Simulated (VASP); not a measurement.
# CuI (P4/nmm) in VASP: a series of runs

Runs on CuI. Level: PBE. Tasks: single point.

All numbers are computed with VASP 6.6.1; they aren't measurements. Logs are shortened: lines on timing, memory, paths and dates and some standing lists are left out, and cuts for length are marked.

### 1 The structure

Symmetry: P4/nmm, No. 129, tetragonal system. Conventional cell: a = 4.090 Å, b = 4.090 Å, c = 6.551 Å, α = 90.00°, β = 90.00°, γ = 90.00°. I (site symmetry 4mm) has 4 Cu at 2.65 Å as nearest neighbours. Around Cu (site symmetry -4m2) lie 4 I at 2.65 Å and 4 Cu at 2.89 Å.

Measurements of this composition are mostly on another form, of space group No. 216.

### 2 Single point, PBE

File INCAR:

```
SYSTEM = CuI
PREC     = Accurate       ! precision mode
ENCUT    = 400            ! plane-wave cutoff, eV
EDIFF    = 1E-6           ! SCF threshold, eV
ISMEAR   = 0              ! smearing method
SIGMA    = 0.05           ! smearing width, eV
LREAL    = .False.        ! projectors in reciprocal space
LASPH    = .True.         ! aspherical terms in the spheres
NELM     = 100            ! most SCF steps
ALGO     = Normal         ! electronic algorithm
ISIF     = 2              ! what is computed and relaxed
LWAVE    = .False.        ! write WAVECAR
LCHARG   = .False.        ! write CHGCAR
GGA      = PE             ! functional
NBANDS   = 26             ! bands
ADDGRID  = .False.
```

File KPOINTS:

```
Automatic mesh
0
Gamma
  3 3 2
  0 0 0
```

File POSCAR:

```
CuI
1.0
    4.0901961900      0.0000000000      0.0000000000
    0.0000000000      4.0901961900      0.0000000000
    0.0000000000      0.0000000000      6.5514580400
I Cu
2 2
Direct
    0.0121840000      0.4757450000      0.7465020000
    0.5096310000     -0.0232460000      0.2621510000
    0.0134950000     -0.0089700000     -0.0003610000
    0.4915550000      0.5177940000      0.0062190000
```

Potentials or basis: VASP PAW PBE potentials, release 64 (I, Cu).

Run with:

```
cat potpaw_PBE.64/I/POTCAR potpaw_PBE.64/Cu/POTCAR > POTCAR
mpirun -np 1 vasp_std > vasp.out
```

OUTCAR:

```text
SYSTEM = CuI
   PREC = Accurate
   ENCUT = 400
   EDIFF = 1E-6
   ISMEAR = 0
   LREAL = .False.
   LASPH = .True.
   NELM = 100
   ISIF = 2
   GGA = PE

 Found     10 irreducible k-points:

 Following reciprocal coordinates:
            Coordinates               Weight
  0.000000  0.000000  0.000000      1.000000
  0.333333  0.000000  0.000000      2.000000
  0.000000  0.333333  0.000000      2.000000
  0.333333  0.333333  0.000000      2.000000
 -0.333333  0.333333  0.000000      2.000000
  0.000000  0.000000  0.500000      1.000000
   k-points           NKPTS =     10   k-points in BZ     NKDIM =     10   number of bands    NBANDS=     26
   number of dos      NEDOS =    301   number of ions     NIONS =      4
   total plane-waves  NPLWV =  37632
   dimension x,y,z NGX =    28 NGY =   28 NGZ =   48
   dimension x,y,z NGXF=    56 NGYF=   56 NGZF=   96
   ions per type =               2   2
   NGX,Y,Z   is equivalent  to a cutoff of  11.38, 11.38, 12.18 a.u.
   NGXF,Y,Z  is equivalent  to a cutoff of  22.76, 22.76, 24.36 a.u.
 SYSTEM =  CuI
   PREC   = accura    normal or accurate (medium, high low for compatibility)
   ISTART =      0    job   : 0-new  1-cont  2-samecut
   ICHARG =      2    charge: 1-file 2-atom 10-const
   ISPIN  =      1    spin polarized calculation?
   LNONCOLLINEAR =      F non collinear calculations
   LSORBIT =      F    spin-orbit coupling
   LASPH  =      T    aspherical Exc in radial PAW
   ENCUT  =  400.0 eV  29.40 Ry    5.42 a.u.   6.67  6.67 10.68*2*pi/ulx,y,z
   NELM   =    100;   NELMIN=  2; NELMDL= -5     # of ELM steps
   EDIFF  = 0.1E-05   stopping-criterion for ELM
   LREAL  =      F    real-space projection
   EDIFFG = 0.1E-04   stopping-criterion for IOM
   NSW    =      0    number of steps for IOM
   IBRION =     -1    ionic relax: 0-MD 1-quasi-New 2-CG
   NFREE  =      0    steps in history (QN), initial steepest desc. (CG)
   ISIF   =      2    stress and relaxation
   ISYM   =      2    0-nonsym 1-usesym 2-fastsym
   POTIM  = 0.5000    time-step for ionic-motion
   TEBEG  =    0.0;   TEEND  =   0.0 temperature during run
   PSTRESS=    0.0 pullay stress
   NELECT =      36.0000    total number of electrons
   NUPDOWN=      -1.0000    fix difference up-down
   EMIN   =  10.00;   EMAX   =-10.00  energy-range for DOS
   EFERMI =   0.00;   METHOD = LEGACY
   ISMEAR =     0;   SIGMA  =   0.05  broadening in eV -4-tet -1-fermi 0-gaus
   EFERMI_NEDOS =   21; number of points for ismear=-14 and -15
   IALGO  =     38    algorithm
   IMIX   =      4    mixing-type and parameters
     AMIX     =   0.40;   BMIX     =  1.00
     AMIX_MAG =   1.60;   BMIX_MAG =  1.00
  volume/ion in A,a.u.               =      27.40       184.91
  Fermi-wavevector in a.u.,A,eV,Ry     =   1.129536  2.134514 17.359028  1.275853
  Thomas-Fermi vector in A             =   2.266230
   LORBIT       =      0    0 simple, 1 ext, 2 COOP (PROOUT), +10 PAW based schemes
   GGA     = PE    functional components
   LHFCALC =     F    Hartree Fock is set to
   AEXX    =    0.0000 exact exchange contribution
   IVDW    =     0    specifies the selected vdW correction
   LEPSILON=     F    determine dielectric tensor
   LRPA    =     F    only Hartree local field effects (RPA)
 non-spin polarized calculation
 Gauss-broadening in eV      SIGMA  =   0.05
  energy-cutoff  :      400.00
  volume of cell :      109.60
 maximum number of plane-waves:      1998
 NGX is ok and might be reduce to    28
   NGX = 13   NGY = 13   NGZ = 21

 number of electron      36.0000002 magnetization

 Free energy of the ion-electron system (eV)
  ---------------------------------------------------
  ext. energy  EPLUGINS =         0.00000000
  ---------------------------------------------------
  free energy    TOTEN  =       -10.90925507 eV

  energy without entropy =      -10.90925507  energy(sigma->0) =      -10.90925507

 E-fermi :   4.6801     XC(G=0):  -8.9664

 val. band max:        4.4065614715   @ k =   0.0000   0.0000   0.0000
 cond. band min:       6.0753762917   @ k =   0.0000   0.0000   0.0000
 fundamental gap:      1.6688148202
 Fermi energy:         4.6801362809

 k-point     1 :       0.0000    0.0000    0.0000
  band No.  band energies     occupation
      1      -9.4522      2.00000
      2      -8.7641      2.00000
      3      -1.3531      2.00000
      4       0.6286      2.00000
      5       0.8417      2.00000
      6       0.8890      2.00000
[... 18 lines left out ...]
     25      12.8418      0.00000
     26      13.1633      0.00000

 k-point     2 :       0.3333    0.0000    0.0000
  band No.  band energies     occupation
      1      -9.1020      2.00000
      2      -8.7299      2.00000
      3      -0.7858      2.00000
      4      -0.2825      2.00000
      5       0.0128      2.00000
      6       0.6330      2.00000
[... 18 lines left out ...]
     25      11.4427      0.00000
     26      11.8361      0.00000

 k-point     3 :       0.0000    0.3333    0.0000
  band No.  band energies     occupation
      1      -9.0990      2.00000
      2      -8.7271      2.00000
      3      -0.7966      2.00000
      4      -0.3277      2.00000
      5      -0.0059      2.00000
      6       0.6601      2.00000
[... 18 lines left out ...]
     25      11.4242      0.00000
     26      11.7785      0.00000

 k-point     4 :       0.3333    0.3333    0.0000
  band No.  band energies     occupation
      1      -8.8160      2.00000
      2      -8.6158      2.00000
      3      -0.7585      2.00000
      4      -0.6273      2.00000
      5       0.1520      2.00000
      6       0.6507      2.00000
[... 18 lines left out ...]
     25      12.5538      0.00000
     26      12.7609      0.00000

 k-point     5 :      -0.3333    0.3333    0.0000
  band No.  band energies     occupation
      1      -8.8181      2.00000
      2      -8.6136      2.00000
      3      -0.7550      2.00000
      4      -0.6384      2.00000
      5       0.1717      2.00000
      6       0.6198      2.00000
[... 18 lines left out ...]
     25      12.5721      0.00000
     26      12.7714      0.00000

 k-point     6 :       0.0000    0.0000    0.5000
  band No.  band energies     occupation
      1      -9.2706      2.00000
      2      -8.9894      2.00000
      3      -0.7041      2.00000
      4      -0.0422      2.00000
      5       0.7320      2.00000
      6       0.7735      2.00000
[... 18 lines left out ...]
     25      10.4825      0.00000
     26      11.8581      0.00000

 [... further k-points ...]

------------------------ aborting loop because EDIFF is reached ----------------------------------------

  FORCE on cell =-STRESS in cart. coord.  units (eV):
  Direction    XX          YY          ZZ          XY          YZ          ZX
  --------------------------------------------------------------------------------------
  -------------------------------------------------------------------------------------
  Total        1.2272434      1.7844077      1.2317724      0.0149592      0.4667839      0.4075793
  in kB       17.9396940     26.0842543     18.0058992      0.2186720      6.8233909      5.9579440
  external PRESSURE =      20.6766158 kB  Pullay stress =       0.0000000 kB

 VOLUME and BASIS-vectors are now :
 -----------------------------------------------------------------------------
  energy-cutoff  :      400.00
  volume of cell :      109.60
      direct lattice vectors                 reciprocal lattice vectors
     4.090196190  0.000000000  0.000000000     0.244487050  0.000000000  0.000000000
     0.000000000  4.090196190  0.000000000     0.000000000  0.244487050  0.000000000
     0.000000000  0.000000000  6.551458040     0.000000000  0.000000000  0.152637778

 POSITION                                       TOTAL-FORCE (eV/Angst)
 -----------------------------------------------------------------------------------
      0.04983      1.94589      4.89068        -0.156685      0.035653     -0.230533
      2.08449      3.99512      1.71747         0.092685      0.320341      0.271877
      0.05520      4.05351      6.54909        -0.050509     -0.074842      0.108636
      2.01056      2.11788      0.04074         0.114508     -0.281152     -0.149980
 -----------------------------------------------------------------------------------
    total drift:                               -0.002155     -0.000322     -0.000528

  FREE ENERGIE OF THE ION-ELECTRON SYSTEM (eV)
  ---------------------------------------------------
  free  energy   TOTEN  =       -10.9092550659 eV

  energy  without entropy=      -10.9092550659  energy(sigma->0) =      -10.90925507
```

Wall time 16 s (1 thread of AMD EPYC 9R45 (Zen 5), shared host); peak memory 0.15 GiB.

The run converged, but some of its settings lie outside the range that counts as converged, so its numbers aren't taken as properties of the crystal.

Results:

* Free energy: -10.9093 eV
* Pressure: 2.1 GPa
* Largest force: 0.430 eV/Å
* Band gap on the k mesh: 1.67 eV, direct

Caveat: the k mesh is coarse (spacing up to 0.51 Å⁻¹), so the values aren't converged; spin-orbit coupling is left out, which moves the levels of the heavy elements.

### 3 Single point, PBE

INCAR: that of step 2 with these lines changed.

```diff
@@ -2,3 +2,3 @@
 PREC     = Accurate       ! precision mode
-ENCUT    = 400            ! plane-wave cutoff, eV
+ENCUT    = 460            ! plane-wave cutoff, eV
 EDIFF    = 1E-6           ! SCF threshold, eV
```

KPOINTS is that of step 2.

File POSCAR:

```
CuI
1.0
    4.0901961900      0.0000000000      0.0000000000
    0.0000000000      4.0901961900      0.0000000000
    0.0000000000      0.0000000000      6.5514580400
I Cu
2 2
Direct
    0.0000000000      0.5000000000      0.7430343600
    0.5000000000      0.0000000000      0.2569656400
    0.0000000000      0.0000000000      0.0000000000
    0.5000000000      0.5000000000      0.0000000000
```

Potentials or basis: VASP PAW PBE potentials, release 64 (I, Cu).

Run with:

```
cat potpaw_PBE.64/I/POTCAR potpaw_PBE.64/Cu/POTCAR > POTCAR
mpirun -np 1 vasp_std > vasp.out
```

OUTCAR:

```text
SYSTEM = CuI
   PREC = Accurate
   ENCUT = 460
   EDIFF = 1E-6
   ISMEAR = 0
   LREAL = .False.
   LASPH = .True.
   NELM = 100
   ISIF = 2
   GGA = PE

 Found      6 irreducible k-points:

 Following reciprocal coordinates:
            Coordinates               Weight
  0.000000  0.000000  0.000000      1.000000
  0.333333  0.000000  0.000000      4.000000
  0.333333  0.333333  0.000000      4.000000
  0.000000  0.000000  0.500000      1.000000
  0.333333  0.000000  0.500000      4.000000
  0.333333  0.333333  0.500000      4.000000
   k-points           NKPTS =      6   k-points in BZ     NKDIM =      6   number of bands    NBANDS=     26
   number of dos      NEDOS =    301   number of ions     NIONS =      4
   total plane-waves  NPLWV =  43200
   dimension x,y,z NGX =    30 NGY =   30 NGZ =   48
   dimension x,y,z NGXF=    60 NGYF=   60 NGZF=   96
   ions per type =               2   2
   NGX,Y,Z   is equivalent  to a cutoff of  12.19, 12.19, 12.18 a.u.
   NGXF,Y,Z  is equivalent  to a cutoff of  24.39, 24.39, 24.36 a.u.
 SYSTEM =  CuI
   PREC   = accura    normal or accurate (medium, high low for compatibility)
   ISTART =      0    job   : 0-new  1-cont  2-samecut
   ICHARG =      2    charge: 1-file 2-atom 10-const
   ISPIN  =      1    spin polarized calculation?
   LNONCOLLINEAR =      F non collinear calculations
   LSORBIT =      F    spin-orbit coupling
   LASPH  =      T    aspherical Exc in radial PAW
   ENCUT  =  460.0 eV  33.81 Ry    5.81 a.u.   7.15  7.15 11.46*2*pi/ulx,y,z
   NELM   =    100;   NELMIN=  2; NELMDL= -5     # of ELM steps
   EDIFF  = 0.1E-05   stopping-criterion for ELM
   LREAL  =      F    real-space projection
   EDIFFG = 0.1E-04   stopping-criterion for IOM
   NSW    =      0    number of steps for IOM
   IBRION =     -1    ionic relax: 0-MD 1-quasi-New 2-CG
   NFREE  =      0    steps in history (QN), initial steepest desc. (CG)
   ISIF   =      2    stress and relaxation
   ISYM   =      2    0-nonsym 1-usesym 2-fastsym
   POTIM  = 0.5000    time-step for ionic-motion
   TEBEG  =    0.0;   TEEND  =   0.0 temperature during run
   PSTRESS=    0.0 pullay stress
   NELECT =      36.0000    total number of electrons
   NUPDOWN=      -1.0000    fix difference up-down
   EMIN   =  10.00;   EMAX   =-10.00  energy-range for DOS
   EFERMI =   0.00;   METHOD = LEGACY
   ISMEAR =     0;   SIGMA  =   0.05  broadening in eV -4-tet -1-fermi 0-gaus
   EFERMI_NEDOS =   21; number of points for ismear=-14 and -15
   IALGO  =     38    algorithm
   IMIX   =      4    mixing-type and parameters
     AMIX     =   0.40;   BMIX     =  1.00
     AMIX_MAG =   1.60;   BMIX_MAG =  1.00
  volume/ion in A,a.u.               =      27.40       184.91
  Fermi-wavevector in a.u.,A,eV,Ry     =   1.129536  2.134514 17.359028  1.275853
  Thomas-Fermi vector in A             =   2.266230
   LORBIT       =      0    0 simple, 1 ext, 2 COOP (PROOUT), +10 PAW based schemes
   GGA     = PE    functional components
   LHFCALC =     F    Hartree Fock is set to
   AEXX    =    0.0000 exact exchange contribution
   IVDW    =     0    specifies the selected vdW correction
   LEPSILON=     F    determine dielectric tensor
   LRPA    =     F    only Hartree local field effects (RPA)
 non-spin polarized calculation
 Gauss-broadening in eV      SIGMA  =   0.05
  energy-cutoff  :      460.00
  volume of cell :      109.60
 maximum number of plane-waves:      2466
 NGX is ok and might be reduce to    30
   NGX = 15   NGY = 15   NGZ = 23

 number of electron      35.9999921 magnetization

 Free energy of the ion-electron system (eV)
  ---------------------------------------------------
  ext. energy  EPLUGINS =         0.00000000
  ---------------------------------------------------
  free energy    TOTEN  =       -10.93741331 eV

  energy without entropy =      -10.93741331  energy(sigma->0) =      -10.93741331

 E-fermi :   4.7033     XC(G=0):  -8.9639

 val. band max:        4.4305912975   @ k =   0.0000   0.0000   0.0000
 cond. band min:       6.0543546975   @ k =   0.0000   0.0000   0.0000
 fundamental gap:      1.6237634001
 Fermi energy:         4.7033377723

 k-point     1 :       0.0000    0.0000    0.0000
  band No.  band energies     occupation
      1      -9.4526      2.00000
      2      -8.7653      2.00000
      3      -1.3424      2.00000
      4       0.6656      2.00000
      5       0.8638      2.00000
      6       0.8638      2.00000
[... 18 lines left out ...]
     25      12.8646      0.00000
     26      13.2007      0.00000
[... 122 lines left out ...]
      4      -0.4335      2.00000
      5      -0.0016      2.00000
      6       0.4605      2.00000
[... 18 lines left out ...]
     25      11.9902      0.00000
     26      12.9413      0.00000

------------------------ aborting loop because EDIFF is reached ----------------------------------------

  FORCE on cell =-STRESS in cart. coord.  units (eV):
  Direction    XX          YY          ZZ          XY          YZ          ZX
  --------------------------------------------------------------------------------------
  -------------------------------------------------------------------------------------
  Total        1.4326221      1.4326221      1.1129927      0.0000000      0.0000000      0.0000000
  in kB       20.9418958     20.9418958     16.2695920      0.0000000      0.0000000      0.0000000
  external PRESSURE =      19.3844612 kB  Pullay stress =       0.0000000 kB

 VOLUME and BASIS-vectors are now :
 -----------------------------------------------------------------------------
  energy-cutoff  :      460.00
  volume of cell :      109.60
      direct lattice vectors                 reciprocal lattice vectors
     4.090196190  0.000000000  0.000000000     0.244487050  0.000000000  0.000000000
     0.000000000  4.090196190  0.000000000     0.000000000  0.244487050  0.000000000
     0.000000000  0.000000000  6.551458040     0.000000000  0.000000000  0.152637778

 POSITION                                       TOTAL-FORCE (eV/Angst)
 -----------------------------------------------------------------------------------
      0.00000      2.04510      4.86796        -0.000000      0.000000     -0.200622
      2.04510      0.00000      1.68350        -0.000000     -0.000000      0.200622
      0.00000      0.00000      0.00000        -0.000000      0.000000      0.000000
      2.04510      2.04510      0.00000         0.000000     -0.000000      0.000000
 -----------------------------------------------------------------------------------
    total drift:                                0.000000      0.000000      0.000000

  FREE ENERGIE OF THE ION-ELECTRON SYSTEM (eV)
  ---------------------------------------------------
  free  energy   TOTEN  =       -10.9374133078 eV

  energy  without entropy=      -10.9374133078  energy(sigma->0) =      -10.93741331
```

OSZICAR:

```text
N       E                     dE             d eps       ncg     rms          rms(c)
DAV:   1     0.270981518071E+03    0.27098E+03   -0.14095E+04   312   0.137E+03
DAV:   2     0.138886302821E+02   -0.25709E+03   -0.24356E+03   312   0.301E+02
DAV:   3    -0.104254205304E+02   -0.24314E+02   -0.23827E+02   426   0.114E+02
DAV:   4    -0.115040160203E+02   -0.10786E+01   -0.10759E+01   440   0.220E+01
DAV:   5    -0.115594944683E+02   -0.55478E-01   -0.55474E-01   488   0.456E+00    0.900E+00
DAV:   6    -0.113459438521E+02    0.21355E+00   -0.87099E+00   368   0.647E+01    0.600E+00
DAV:   7    -0.109383902318E+02    0.40755E+00   -0.22276E+00   384   0.411E+01    0.322E+00
DAV:   8    -0.109527404846E+02   -0.14350E-01   -0.21545E-01   496   0.647E+00    0.902E-01
DAV:   9    -0.109367024777E+02    0.16038E-01   -0.81424E-02   434   0.689E+00    0.315E-01
DAV:  10    -0.109373526920E+02   -0.65021E-03   -0.50182E-03   496   0.954E-01    0.218E-01
DAV:  11    -0.109373536165E+02   -0.92446E-06   -0.78490E-04   454   0.635E-01    0.127E-01
DAV:  12    -0.109374100691E+02   -0.56453E-04   -0.19864E-04   440   0.172E-01    0.383E-02
DAV:  13    -0.109374096892E+02    0.37994E-06   -0.39441E-05   480   0.150E-01    0.218E-02
DAV:  14    -0.109374129411E+02   -0.32519E-05   -0.15104E-05   476   0.293E-02    0.152E-02
DAV:  15    -0.109374133078E+02   -0.36673E-06   -0.14472E-06   252   0.126E-02
   1 F= -.10937413E+02 E0= -.10937413E+02  d E =-.374261E-15
```

It took 12 s on 1 thread of AMD EPYC 9R45 (Zen 5), shared host; peak memory 0.16 GiB.

These settings aren't checked as converged: the numbers below hold their error.

What came out:

| Quantity | Value |
| --- | --- |
| Free energy | -10.9374 eV |
| Pressure | 1.9 GPa |
| Largest force | 0.201 eV/Å |
| Band gap on the k mesh | 1.62 eV, direct |

Caveat: the k mesh is coarse (spacing up to 0.51 Å⁻¹), so the values aren't converged; spin-orbit coupling is left out, which moves the levels of the heavy elements; this functional lacks dispersion, which binds the layers, so the pressure and a relaxed spacing across them are unreliable.

### 4 The reference run

An earlier run on the cell as given: functional PBE; potentials or basis VASP PAW PBE potentials, release 64 (I, Cu); cutoff 520 eV; k mesh 7 × 7 × 4; occupations fermi-dirac, width 0.05 eV; no spin polarisation.

* Pressure: 1.4 GPa
* Largest force: 0.154 eV/Å
* Band gap on the k mesh: 1.62 eV, direct
